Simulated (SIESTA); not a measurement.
Zn2SeS under changes of volume

One of the cells (21.525 Å³/atom); the others are scaled copies at fixed shape and fractional positions:

```
Se Zn S
1.0
     1.96669    1.13547    6.42593
    -1.96669    1.13547    6.42593
     0.00000   -2.27094    6.42593
Se Zn S
1 2 1
Direct
  0.62453 0.62453 0.62453
  0.49638 0.49638 0.49638
  0.00374 0.00374 0.00374
  0.12535 0.12535 0.12535
```

The cell comes from a database or a generator and needn't be the stable form of this composition.

```yaml
Program: SIESTA 5.4.2
Functional: PBEsol
Potentials_or_basis: PseudoDojo 0.4 standard (PBEsol files)
Basis: DZP (energy shift 0.003 Ry; two zetas on semicore shells)
Grid_cutoff: 800 Ry
Energy_shift: 0.003 Ry
k_mesh: 8 × 8 × 8
Occupations: fermi-dirac, width 0.05 eV
Spin: no spin polarisation
```

```tsv
volume (Å³/atom)	energy over the lowest point (meV/atom)	pressure (GPa)	gap on the mesh (eV)	largest force (eV/Å)
19.837	?	?	?	?
20.259	5.29	2.9	1.94	0.145
20.681	0.00	1.2	1.83	0.134
21.525	2.20	-1.8	1.62	0.115
21.947	8.56	-3.0	1.52	0.090
22.369	18.00	-4.1	1.42	0.083
```

Q: What does the run at 19.837 Å³/atom give?

A: Energy over the lowest point 15.29 meV/atom; pressure 4.8 GPa; gap on the mesh 2.06 eV; largest force 0.185 eV/Å.

Worked out: A Birch-Murnaghan fit of order 3 (a polynomial in V^(-2/3)) to the other rows has its minimum at 20.98 Å³/atom with B0 = V·E''(V) = 76 GPa and B' = 5.5 at fixed shape and positions, which overstates the stiffness. It gives 15.58 meV/atom at 19.837 Å³/atom, against the run's 15.29, and -dE/dV = 4.9 GPa, against 4.8. A straight line through the other rows of the gap, of slope -5.24 eV per unit of ln V (its deformation potential), extrapolates to 2.05 eV, against the run's 2.06.

Energies are extrapolated to zero smearing.

Caveats: short orbitals over semicore shells can move pressures by several GPa; the valence orbitals were made in a potential fitted to the semicore shell under them, which widens gaps by tenths of an eV or more; the basis of atomic orbitals isn't converged, which shifts pressures, moduli and gaps.

A mesh can miss the band edges. Spin-orbit coupling on Se is left out.

Run times: 6 timed runs behind this (PBEsol single point; inputs of 4 atoms) needed 87 s to 1.7 min of wall time each (median 95 s), on one thread of AMD EPYC 9R45 (Zen 5). Launch command of the longest: `siesta Zn2SeS.fdf > Zn2SeS.out 2>&1`. The hosts were shared with other jobs, which can slow a run.
